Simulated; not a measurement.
## LiC (Immm), an elastic constant from a strain scan

All numbers below come from DFT PBEsol, scalar-relativistic, plane waves, PAW. The runs took a 420 eV cutoff, a Γ-centred 8×8×8 mesh and Gaussian smearing (0.05 eV). No spin polarisation. Energies are free energies at this smearing, counted from the undisturbed cell; pressure is positive in compression.

Zero of the scan (relaxed at this level; it needn't be the usual structure):

```yaml
crystal:
  lattice:
    - [-1.78655, 2.40274, 2.65248]
    - [1.78655, -2.40274, 2.65248]
    - [1.78655, 2.40274, -2.65248]
  atoms:
    - { symbol: Li, position: [0.73854, 0.23854, 0.50000] }
    - { symbol: Li, position: [0.26146, 0.76146, 0.50000] }
    - { symbol: C, position: [0.13078, 0.00000, 0.13078] }
    - { symbol: C, position: [0.86922, 0.00000, 0.86922] }
```

The cell is strained by ε times the Voigt pattern (0, 0, 1, 0, 0, 0) (xx, yy, zz, yz, xz, xy; engineering shear) with fractional coordinates fixed. The cell holds 4 atoms in V0 = 45.54 Å³. The stress column is τ = (1/V0) dE/dε, got from the stress tensor σ (compression positive) at each point as −det(1 + εP) σ : P(1 + εP)⁻¹, with P the pattern as a tensor.

| ε | ΔE (meV/atom) | τ (GPa) |
| --- | --- | --- |
| -0.0400 | 5.233 | -3.777 |
| -0.0300 | 2.911 | -2.783 |
| -0.0200 | 1.279 | -1.821 |
| -0.0100 | 0.313 | -0.891 |
| 0.0000 | 0.000 | 0.008 |
| 0.0100 | 0.311 | 0.878 |
| 0.0200 | 1.241 | 1.721 |
| 0.0300 | 2.755 | 2.537 |
| 0.0350 | 3.721 | 2.935 |
| 0.0400 | ? | ? |

Problem. Which combination of elastic constants does this scan measure, and how large is it?

Solution. For small ε, τ = τ0 + Kε with K = pᵀCp, which for this pattern is C33 in the Cartesian frame shown. The parabola through τ at ε = -0.0100, 0 and 0.0100 has slope K = 88 GPa at zero. The energies per cell, E = NΔE, of the same two points give K = 2[E(ε₊)/ε₊ − E(ε₋)/ε₋]/[(ε₊ − ε₋)V0] = 88 GPa, in agreement. These are clamped-ion values.

Problem. Predict the withheld row at ε = 0.0400 from the harmonic law, and compare.

Solution. ΔE = V0(τ0 ε + Kε²/2)/N = 5.053 meV/atom and τ = 3.55 GPa. The calculation gives 4.837 meV/atom and 3.33 GPa, a miss of 4.3 % of the harmonic energy, so the harmonic law still holds here.

Forces appear on the atoms along this scan, and letting them relax would lower the energy and soften the response.

Cost: 10 runs of about 0.49 core-minutes in all, on Arm Neoverse V1 (shared hosts).